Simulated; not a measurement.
A crystal relaxed with r2SCAN in a plane-wave code has space group Imma (No. 74) and a = 5.932 Å, b = 5.970 Å, c = 8.461 Å.

```csv
atom,site,x,y,z
Mg,4e,0.0000,0.7500,0.1360
Mg,4c,0.2500,0.2500,0.2500
Ti,4b,0.5000,0.0000,0.0000
Xx,8i,0.2753,0.7500,0.9979
Xx,8h,0.0000,0.0147,0.2728
```

With r2SCAN the valence top lies at Γ–Y₀ (0.56 of the way from Γ) and the conduction bottom at Γ, 3.13 eV higher; the smallest vertical gap, at Γ, is 3.16 eV. The HSE06 gap is indirect, 4.36 eV (Γ–Y₀ (0.56 of the way from Γ) to Γ), below the direct gap of 4.40 eV at Γ. Meshes: r2SCAN 6×6×6, HSE06 4×4×4. r2SCAN's ε∞ is 3.3, 4.3 and 4.0 along x, y and z.

Q: Which element is Xx?
A. S
B. Te
C. Se
D. O

A: D. Xx is O: Mg₂TiO₄ (Imma) from a database of computed structures. Mg has 4 O at 1.96–2.01 Å; Mg has 6 O at 2.05–2.10 Å; Ti has 6 O at 1.92–2.00 Å and 2 Ti at 2.99 Å; O has 2 Ti at 2.00 Å and 2 Mg at 2.01–2.10 Å; O has 1 Ti at 1.92 Å and 3 Mg at 1.96–2.05 Å.

The values are computed, spin-unpolarised, and not measurements.

Where an edge lies off the special points, it is a point of the mesh or the k point where a search put PBE's edge or least direct gap, reused for the other functionals, whose own edges may lie a little apart.

The meshes of the hybrids are coarse, so their gaps aren't converged to the digits shown.

For a response run the program warns that the ground state's bands aren't all converged, so ε∞ carries an extra error.

Cost: 7 timed runs behind this (inputs of 14 atoms) took 4.1 s to 2.3 min of wall time each (median 23 s), on one NVIDIA H100 GPU, with 2 threads of AMD EPYC 7R13 (Zen 3). For example: r2SCAN single point, 4.1 s; PBE band structure, 8.1 s; PBE relaxation, 16 s; r2SCAN relaxation, 23 s; HSE06 single point, 89 s. This isn't a like-for-like benchmark. The hosts were shared, so the times are rough. The program was a development build.
